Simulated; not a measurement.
**TiGeSb: strain energy, fitted**

TiGeSb, P4/nmm, a = 3.674 Å, c = 8.146 Å. The structure is a COD entry; whether it is the stable form wasn't checked. The program: PBEsol, PAW, 420 eV, Γ-centred 10×10×6 mesh on 6 atoms, Gaussian smearing 0.10 eV; no spin polarisation. Series: biaxial strain in the a-b plane, c and atoms relaxed; x is the strain in per cent. y is the free energy over the unstrained cell, V0 = 18.329 Å³/atom.

```tsv
x (%)	y (meV/atom)
-6.0	?
-4.0	52.80
-2.0	12.52
0.0	0.00
2.0	11.06
4.0	41.65
6.0	87.69
```

**Question.** Fit y = c2 x² + c3 x³ to the other rows, turn c2 into a modulus, and predict the missing energy.

**Answer.** Least squares on the rows shown. y = 2.9533 x² − 0.086388 x³. In eV per unit strain² c2 is 29.53; M is the biaxial modulus (E = M V0 ε²): 29.53 × 160.2 / (18.329) = 258 GPa. At x = -6.0 the fit asked for gives 124.98 meV/atom. The run gave 124.69 meV/atom, so the fit is 0.29 meV/atom too high, 0.23 % of the span of the series, against an rms of 0.05 meV/atom on the fitted rows. The row lies outside the fitted range. With a term in x⁴ added, a fit to the same known rows predicts 125.35 meV/atom, further off still.

Wall time of the runs with 6 atoms in the input, where recorded: PBEsol single point, 31 s; PBEsol cell relaxation (6 runs), 2.5 to 3.5 min each. They ran on one thread of Arm Neoverse V1. The times give a sense of scale, and aren't a controlled comparison. The hosts were shared, and the program was a development build.
